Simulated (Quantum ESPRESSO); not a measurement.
The system is PdPt, a slab with vacuum.

```
Pt Pd
1.0
     2.76680    0.00000    0.00000
    -1.38340    2.39612    0.00000
     0.00000    0.00000   26.40092
Pt Pd
3 3
Direct
  0.33333 0.66667 0.28408
  0.00000 0.00000 0.45682
  0.66667 0.33333 0.62955
  0.66667 0.33333 0.37045
  0.33333 0.66667 0.54318
  0.00000 0.00000 0.71592
```

A sound run:

* Program: Quantum ESPRESSO 7.5
* Task: work function
* Functional: PBE
* Potentials or basis: unnamed-code NC SR PBE
* Cutoff: 1143 eV
* Density cutoff: 4572 eV
* k mesh: 11 × 11 × 1
* Occupations: fermi-dirac, width 0.05 eV
* Spin: no spin polarisation

It gives largest force 0.250 eV/Å; band gap on the k mesh none (metal or under the smearing width).

Q: What do these careless settings give instead: cutoff 463 eV in place of 1143 eV; density cutoff 1850 eV in place of 4572 eV?

A: Largest force 0.419 eV/Å; band gap on the k mesh none (metal or under the smearing width). The run converged, but these numbers show the error of the settings and aren't properties of the slab.

Of two timed runs behind this, the shorter took 3.9 min of wall time and the longer 16 min, on 2 MPI ranks of Arm Neoverse V2. The hosts were shared with other jobs.
